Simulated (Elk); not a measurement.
An Elk run on CuPd with settings drawn from a wide range, so not all are converged; totals and levels move with the basis, and no second program has checked them. Computed with DFT, revPBE, all-electron APW+lo, Dirac cores, scalar-relativistic bands (Elk 11.2.3 with local patches). Elk's input is in atomic units.

Command: `OMP_NUM_THREADS=1 elk` The run took 66 s on 1 thread of Arm Neoverse N1, on a shared host, peak memory 0.09 GiB.

```
tasks
  0
  110
  115

xctype
  21

rgkmax
  7

gmaxvr
  18

lmaxapw
  10

lmaxo
  8

lmaxi
  2

nrmtscf
  2

nempty
  8

epspot
  1e-06

epsengy
  1e-05

maxscl
  100

swidth
  0.0005

stype
  3

lradstp
  2

mixtype
  3

hmaxvr
  4

tforce
  .true.

autolinengy
  .true.

sppath
  './'

avec
  5.63217218843 0.00000000000 0.00000000000
  0.00000000000 5.63217218843 0.00000000000
  0.00000000000 0.00000000000 5.63217218843

atoms
  2
  'Cu.in'
  1
  0.000000000000 0.000000000000 0.000000000000   0.000 0.000 0.000
  'Pd.in'
  1
  0.500000000000 0.500000000000 0.500000000000   0.000 0.000 0.000

ngridk
  11 11 11
```

Muffin-tin radii in the species files: Pd 2.33, Cu 2.15 bohr.

Structure from Materials Project entry mp-1018029 (possibly hypothetical), not relaxed further.

Spin polarisation is left out, and whether a magnetic state lies lower isn't shown here.

Q: What does the run give?

A: It converged; total energy -6702.4017 Ha, charge error 0.0005 e; sphere charges Cu1 27.68, Pd2 44.41 e; gap none; Cu1 core levels 1s 8846.8, 2s 1059.6, 2p1/2 927.7, 2p3/2 907.2, 3s 111.8 eV below the Fermi level; 22 SCF iterations.
